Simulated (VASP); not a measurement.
The system is BPO4.

```
CELL_PARAMETERS angstrom
-2.16600 2.16600 3.32000
2.16600 -2.16600 3.32000
2.16600 2.16600 -3.32000
ATOMIC_POSITIONS crystal
P 0.00000 0.00000 0.00000
O 0.00700 0.60900 0.87800
O 0.87100 0.99300 0.60200
O 0.73100 0.12900 0.12200
O 0.39100 0.26900 0.39800
B 0.75000 0.25000 0.50000
```

```yaml
Program: VASP 6.6.1
Task: relaxation of cell and atoms
Functional: RPBE
Dispersion: D3(BJ)
Potentials_or_basis: VASP PAW PBE potentials, release 64 (P, O, B)
Cutoff: 600 eV
k_mesh: 9 × 9 × 9
Occupations: fermi-dirac, width 0.05 eV
Spin: no spin polarisation
```

At the start: pressure 4.6 GPa; volume 10.38 Å³/atom.

Problem. Where does the relaxation end?

Solution. Over 22 steps the energy falls by 19.1 meV/atom and the volume is 10.22 Å³/atom (-1.6 %); space group I-4 (No. 82, to 0.05 Å).

Step by step:
```csv
step,energy change (eV),largest force (eV/Å),pressure (GPa),volume (Å³)
1,0.0000,1.5088,4.61,62.30
2,0.1892,2.8612,-2.30,65.04
3,-0.0872,0.4131,1.38,63.23
4,-0.0873,0.3984,1.43,63.22
5,-0.0879,0.3159,-3.66,64.14
6,-0.0957,0.1497,-1.22,63.68
7,-0.1021,0.0864,-0.91,63.33
8,-0.1066,0.1168,-0.37,62.69
9,-0.1090,0.1416,-0.08,62.30
10,-0.1093,0.2048,0.06,62.12
11,-0.1104,0.1719,0.16,61.99
12,-0.1127,0.0804,0.48,61.61
13,-0.1121,0.1424,1.12,60.86
14,-0.1133,0.0529,0.74,61.30
15,-0.1139,0.0139,0.24,61.35
16,-0.1140,0.0270,-0.10,61.38
17,-0.1141,0.0234,-0.09,61.38
18,-0.1145,0.0282,-0.08,61.35
19,-0.1145,0.0692,-0.05,61.31
20,-0.1146,0.0468,-0.06,61.33
21,-0.1146,0.0511,-0.03,61.29
22,-0.1147,0.0052,-0.05,61.31
```

Final structure:
```
P O B
1.0
    -2.14284    2.14284    3.33819
     2.14284   -2.14284    3.33819
     2.14284    2.14284   -3.33819
P O B
1 4 1
Direct
  0.00000 0.00000 0.00000
  0.02553 0.61369 0.89298
  0.86745 0.97447 0.58816
  0.72071 0.13255 0.10702
  0.38631 0.27929 0.41184
  0.75000 0.25000 0.50000
```

Caveat: the PAW data sets were made with another functional, which shifts forces and pressure a little.

Cost: the RPBE+D3(BJ) cell relaxation behind this (6 atoms in its input) needed 36 min (wall time) on one MPI rank of AMD EPYC 7R43 (Zen 3). The command was `mpirun -np 1 vasp_std > vasp.out`. The host was shared with other jobs, which can slow a run.
